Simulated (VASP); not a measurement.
# V: electric field gradients with PBEsol+U

Crystal: V.

```xyz
1
Lattice="-1.5144 1.5144 1.5144 1.5144 -1.5144 1.5144 1.5144 1.5144 -1.5144" Properties=species:S:1:pos:R:3 pbc="T T T"
V     0.0000    0.0000    0.0000
```

```yaml
Program: VASP 6.6.1
Task: electric field gradients
Functional: PBEsol
Potentials_or_basis: VASP PAW PBE potentials, release 64 (V)
Cutoff: 500 eV
k_mesh: 12 × 12 × 12
Occupations: tetrahedron
Spin: collinear spin, ferromagnetic start
Starting_moments: "[2.0] μB"
Hubbard_terms: V d U = 6 eV, J = 1.0 eV
LDAUTYPE: 2
Hund's_J: 1
Further_INCAR_settings: ALGO = Normal; EDIFF = 1e-08
```

```yaml
Pressure: 29.6 GPa
Band_gap_on_the_k_mesh: none (metal or under the smearing width)
Net_moment: 2.05 μB per cell
Site_moments: V +2.08 μB
Valence_electrons_inside_the_program's_atomic_spheres: V 4.69
```

Levels at points of the mesh, in eV from the Fermi level:
Spin up:
```csv
k point,band 1,band 2,band 3,band 4,band 5,band 6,band 7
"(0.00, 0.00, 0.00)",-8.27,-2.96,-2.96,-2.96,2.23,2.23,19.02
"(0.50, 0.00, 0.00)",-5.39,-4.41,-0.15,0.67,1.36,2.57,7.52
"(0.50, 0.50, 0.50)",-3.11,-3.11,0.30,0.30,0.30,8.00,8.00
```
Spin down:
```
           k point  band 1  band 2  band 3  band 4
(0.00, 0.00, 0.00)   -7.29    2.71    2.71    2.71
(0.50, 0.00, 0.00)   -2.35    0.73    1.10    3.23
(0.50, 0.50, 0.50)   -2.64   -2.64    5.90    5.90
```

Electric field gradients, principal values (V/Å²):
| atom | Vxx | Vyy | Vzz |
| --- | --- | --- | --- |
| 1 V | 0.000 | 0.000 | 0.000 |

Eigenvalues of the final occupation matrices:
| site | spin | trace | eigenvalues |
| --- | --- | --- | --- |
| site 1 d | 1 | 2.68 | 0.22 0.22 0.75 0.75 0.75 |
| site 1 d | 2 | 0.73 | 0.06 0.06 0.06 0.27 0.27 |

Run time: 43 s on 1 thread of Intel(R) Xeon(R) Platinum 8259CL CPU @ 2.50GHz (Skylake/Cascade Lake) (shared host), peak memory 0.14 GiB.

Caveat: the pressure on the cell as given is tens of GPa; the PAW data sets were made with another functional, which shifts forces and pressure a little; the U is typed as a test and isn't derived for this compound. The state reached can hang on the start; a lower one may exist.
